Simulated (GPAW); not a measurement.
**PtS2 in GPAW: the effect of target pressure**

The system is PtS2.

```xyz
3
Lattice="3.5432 0.0000 0.0000 -1.7716 3.0685 0.0000 0.0000 0.0000 5.0388" Properties=species:S:1:pos:R:3 pbc="T T T"
Pt    0.0000    0.0000    0.0000
S     1.7716    1.0228    3.8950
S     0.0000    2.0457    1.1438
```

Alike in all runs:

| Property | Result |
| --- | --- |
| Program | GPAW 26.7.0 |
| Task | relaxation of cell and atoms |
| Functional | PBEsol |
| Potentials or basis | PAW data sets generated in the run's folder for this functional |
| Cutoff | 600 eV |
| Basis | pw |
| k mesh | 6 × 6 × 4 |
| Occupations | fermi-dirac, width 0.05 eV |
| Spin | no spin polarisation |

Each run relaxes the cell or the atoms first.

| target pressure | target pressure | relaxed volume (Å³/atom) |
| --- | --- | --- |
| 0 GPa | - | 17.66 |
| 2 GPa | 2 GPa | 16.67 |
| 5 GPa | 5 GPa | ? |
| 10 GPa | 10 GPa | 15.29 |
| 20 GPa | 20 GPa | 14.24 |
| 30 GPa | 30 GPa | 13.56 |

Q: What does the run with target pressure 5 GPa give?

A: Relaxed volume 15.98 Å³/atom.

Worked out: A parabola through the other rows of the relaxed volume, of slope -0.205 Å³/atom per GPa there, gives 16.29 Å³/atom, against the run's 15.98.

Caveats: the real-space grid changes only in steps as the cell moves; the volume moved by over 15 % at a fixed basis, so the end points are rough (some runs).

Timing: 6 timed runs behind this (PBEsol cell relaxation; inputs of 3 atoms) needed 1.8 to 4 min of wall time each (median 2.4 min), on one thread of Intel Xeon 6975P-C (Granite Rapids). The hosts were shared with other jobs.
